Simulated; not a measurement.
## NbAl3 under changes of volume

One of the cells (15.774 Å³/atom); the others are scaled copies at fixed shape and fractional positions:

```
CELL_PARAMETERS angstrom
-1.91698 1.91698 4.29245
1.91698 -1.91698 4.29245
1.91698 1.91698 -4.29245
ATOMIC_POSITIONS crystal
Nb 0.00000 0.00000 0.00000
Al 0.25000 0.75000 0.50000
Al 0.75000 0.25000 0.50000
Al 0.50000 0.50000 0.00000
```

The cell comes from a database or a generator and needn't be the stable form of this composition.

| Item | Value |
| --- | --- |
| Program | unnamed code |
| Functional | PBE |
| Potentials or basis | built-in PAW |
| Cutoff | 420 eV (not typed: the program's choice for these potentials) |
| k mesh | 10 × 10 × 10 |
| Occupations | fermi-dirac, width 0.05 eV |
| Spin | no spin polarisation |

```tsv
volume (Å³/atom)	energy over the lowest point (meV/atom)	pressure (GPa)
14.828	39.28	11.4
15.143	20.35	7.9
15.459	7.89	4.8
15.774	?	?
16.089	0.00	-0.6
16.405	3.50	-2.9
16.720	11.33	-5.0
```

**Question.** What does the run at 15.774 Å³/atom give?

**Answer.** Energy over the lowest point 1.30 meV/atom; pressure 2.0 GPa.

Worked out: A Birch-Murnaghan fit of order 3 (a polynomial in V^(-2/3)) to the other rows has its minimum at 16.01 Å³/atom with B0 = V·E''(V) = 127 GPa and B' = 4.1 at fixed shape and positions, which overstates the stiffness. It gives 1.30 meV/atom at 15.774 Å³/atom, against the run's 1.30, and -dE/dV = 2.0 GPa, against 2.0.

Energies are extrapolated to zero smearing.

Timing: 7 timed runs behind this (PBE single point; inputs of 4 atoms) took 2.2 to 3.1 s of wall time each (median 2.6 s), on 2 threads of Intel Xeon Platinum 8375C (Ice Lake). Launch command: `dft run input.yaml --threads 2 --pin off --max-ram 5120MiB --backend cpu --events-out ev --progress --plain --runs-dir out`. The hosts were shared with other jobs. The program was a development build.
